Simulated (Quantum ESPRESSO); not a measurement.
# ScF3 in Quantum ESPRESSO: the effect of functional

The system is ScF3.

```
Sc F
1.0
     4.01245    0.00000    0.00000
     0.00000    4.01245    0.00000
     0.00000    0.00000    4.01245
Sc F
1 3
Direct
  0.00000 0.00000 0.00000
  0.00000 0.00000 0.50000
  0.00000 0.50000 0.00000
  0.50000 0.00000 0.00000
```

Alike in all runs:

```yaml
Program: Quantum ESPRESSO 7.5
Task: dielectric tensor
Cutoff: 612 eV
Density_cutoff: 4898 eV
k_mesh: 6 × 6 × 6, shifted
Occupations: fermi-dirac, width 0.05 eV
Spin: no spin polarisation
```

Q: One run gave: pressure 1.5 GPa; dielectric constant 2.24 mean. Which functional did it use?
A. WC
B. LDA
C. PBEsol
D. BLYP
E. AM05

A: E.

```tsv
functional	potentials or basis	pressure (GPa)	dielectric constant (mean)
LDA	GBRV 1.5 LDA	-3.0	2.26
PBEsol	GBRV 1.5 PBEsol	0.5	2.25
WC	GBRV 1.5 PBE	0.9	2.24
BLYP	GBRV 1.5 PBE	5.4	2.22
AM05	GBRV 1.5 PBE	1.5	2.24
```

Caveats: the potentials were made for another functional, which shifts forces and pressure (some runs); the cell is more than 3 GPa from zero pressure, which shifts response properties (some runs).

Timing: 5 timed runs behind this (inputs of 4 atoms) took 3.5 to 4.2 min of wall time each (median 3.8 min), on one thread of Intel Xeon at 2.5 GHz (Skylake/Cascade Lake). The hosts were shared with other jobs.
